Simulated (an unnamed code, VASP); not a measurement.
## BP: VASP beside the unnamed code

```
CELL_PARAMETERS angstrom
0.00000 2.26009 2.26009
2.26009 0.00000 2.26009
2.26009 2.26009 0.00000
ATOMIC_POSITIONS crystal
B 0.00000 0.00000 0.00000
P 0.75000 0.75000 0.75000
```

Alike in both runs: task relaxation of cell and atoms; functional PBEsol; k mesh 10 × 10 × 10; no spin polarisation.

|  | VASP | unnamed code |
| --- | --- | --- |
| version | VASP 6.6.1 | unnamed code |
| potentials or method | VASP PAW PBE potentials, release 64 (B, P) | scalar-relativistic, plane waves, PAW |
| plane-wave cutoff (eV) | 600 | 420 |
| occupations | gaussian, width 0.01 eV | fixed |
| valence electrons in the cell | 8 | 8 |

|  | VASP | unnamed code | unnamed code less VASP |
| --- | --- | --- | --- |
| gap on the k mesh at the Fermi level, each at its own relaxed structure (eV) | 1.12 | 1.12 | +0.003 |
| relaxed volume (Å³/atom) | 11.55 | 11.54 | -0.008 |
| relaxed cell length with the largest relative difference (Å) | 3.197 | 3.196 | -0.0007 |

Caveats: the PAW data sets were made with another functional, which shifts forces and pressure a little (VASP). A k mesh can miss the band edges.

Cost of the runs:

- unnamed code: 2.1 s of wall time on 1 thread of an AMD EPYC 7R43 (Zen 3), started by `dft run input.yaml --threads 1 --pin off --max-ram 3072MiB --backend cpu --events-out ev --progress --plain --runs-dir out`.

Each time is that of a single run on a host shared with other jobs, which can slow it. The unnamed code's time covers its whole relaxation, of 2 steps. The unnamed code was a development build. These times show the scale of the cost.
